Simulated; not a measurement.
# BBr₃ single point

The input, for the program (plane waves, PAW):

```yaml
crystal:
  lattice:
    - [6.48415, 0.0, 0.0]
    - [-3.242075, 5.615439, 0.0]
    - [0.0, 0.0, 6.903829]
  atoms:
    - { symbol: B, position: [0.3333, 0.6667, 0.25] }
    - { symbol: B, position: [0.6666, 0.3333, 0.75] }
    - { symbol: Br, position: [0.04715, 0.36314, 0.25] }
    - { symbol: Br, position: [0.68401, 0.04715, 0.75] }
    - { symbol: Br, position: [0.63686, 0.68401, 0.25] }
    - { symbol: Br, position: [0.95285, 0.63686, 0.75] }
    - { symbol: Br, position: [0.31599, 0.95285, 0.25] }
    - { symbol: Br, position: [0.36314, 0.31599, 0.75] }
  symmetry: { tolerance: 0.0003 }
kpoints:
  mp_grid: { grid: [5, 5, 4], shift: [0, 0, 0] }
  band_path:
    path:
      - [0.0, 0.0, 0.0]
      - [0.49999999, 2.0e-08, 0.0]
      - [0.33333332, 0.33333336, 0.0]
      - [0.0, 0.0, 0.0]
      - [0.0, 0.0, 0.5]
      - [0.49999999, 2.0e-08, 0.5]
      - [0.33333332, 0.33333336, 0.5]
      - [0.0, 0.0, 0.5]
    npoints: 7
magnetization:
  spin_polarized: false
scf:
  occupations: { method: fermi_dirac }
  lower_state_search: "off"
  max_iter: 200
hamiltonian:
  pseudopotentials: { kind: paw }
  xc: r2scan
basis:
  ecutwfc: 500
  fft_grid_basis: typed
output:
  forces: true
  stress: true
  eigenvalues: true
  bader: true
  populations: true
  elf: true
  write_potential: true
  volumetric_format: npy
  dos:
    e_range: [-12, 8]
    de: 0.05
    projected: { site_lists: { B: [B], Br: [Br] } }
checkpoint:
  read: saved_state
```

The saved state is an earlier solution for the same cell, perhaps on another mesh. 

Parts of the output:

```
Warning: the atoms were moved onto the symmetric positions of the space group found under crystal.symmetry.tolerance 3.0e-4 (fractional; no operation is sought that the atoms, as they stand in a round, miss by more than twice it, and no atom is moved by as much as it), and the run uses the moved positions.
Pseudopotentials: kind: paw
Pseudopotential: B, paw, valence charge 3, recommended cutoff 500 eV (meta_gga), B.paw
Pseudopotential: Br, paw, valence charge 7, recommended cutoff 500 eV (meta_gga), Br.paw
Functional definition: r2SCAN
  exchange = r2scan_x(k0 = k0, k1 = k1, a1 = a1)
  correlation = r2scan_c
Crystal: 8 atoms, lattice volume = 251.378 Å³
Basis set: ecut = 500 eV, 6367 PW (Γ), exchange–correlation on 192×192×216 points (64 copies of the dense FFT grid, shifted against one another)
Bands: 32, of which v1, the nominal top of the filled ones, is band 24 counted from 1 (23 counted from 0)
Symmetry: 12 space group operations
Space group: P63/m (ITA 176), of the structure as read, at distance tolerance 1.9e-3 Å
k-points: 15 of 100
Initial density: read from a saved state, or passed on in memory by an earlier SCF of this step, an earlier step, the calling program or the single point that the run made first
Functional: x = r2scan, c = r2scan; τ floored in thin density (d = 2e-4 eV/Å³)
Free energy (F): -17074.9271 eV
Harris-Foulkes:  -17074.9271 eV  (|F-HF|=4.35e-8)
Internal energy: -17074.9271 eV  (E = F + TS)
E sigma→0 (E₀):  -17074.9271 eV
Fermi energy:    2.2476 eV
--- Per-component energies (eV) ---
  E_band       = -247.3687
  E_kinetic    = 886.5868
  E_local      = -1732.9018  (includes V_loc(G=0)·N_el)
  E_nonlocal   = 444.3976
  E_hartree    = 472.9304
  E_xc         = -1559.8446
  E_vxc        = -760.6650  (∫ρ·V_xc dr)
  E_paw        = -13781.8293  (= ΣΔE_a)
  E_vpaw       = -70.0736  (= ΣTr[D̂ρ^β])
  E_aug_tail   =  0.0000  (compensation charges beyond the density's cutoff)
  E_vtau       = 39.4260  (kinetic-family band-sum trace: ∫τ·v_τ [+ j·A + Jᵃ·Aᵃ] dr)
  E_ewald      = -1803.2802
  E_core_change = -0.9860  (= ΣΔE_core)
  E_smearing   =  0.0000  (= −TS)
--- Stress (GPa, compression-positive) ---
       -0.8548       0.0000       0.0000
        0.0000      -0.8548       0.0000
        0.0000       0.0000       0.2897
  P = ⅓ Tr σ = -0.4733 GPa (-4.733 kbar)
--- Löwdin populations: 8 sites ---
  site symbol       q [e]
     0      B      3.1364
     1      B      3.1364
     2     Br      6.8951
     3     Br      6.8951
     4     Br      6.8951
     5     Br      6.8951
     6     Br      6.8951
     7     Br      6.8951
  spilling = 0.0074 (of n_electrons = 48.0000)
--- Bader charges: 8 sites ---
  site symbol  charge [e]  shift [e]
     0      B      1.6948     0.0019
     1      B      1.6948     0.0019
     2     Br     -0.5649     0.0006
     3     Br     -0.5649     0.0006
     4     Br     -0.5649     0.0006
     5     Br     -0.5649     0.0006
     6     Br     -0.5649     0.0006
     7     Br     -0.5649     0.0006
```

Total energies depend on the potentials used, so only differences within one code and one set of settings carry meaning.

Origin: a database entry at a rescaled volume.

Cost: the run behind this (8 atoms in its input) took 86 s on one thread (processor not recorded). The program was a development build.
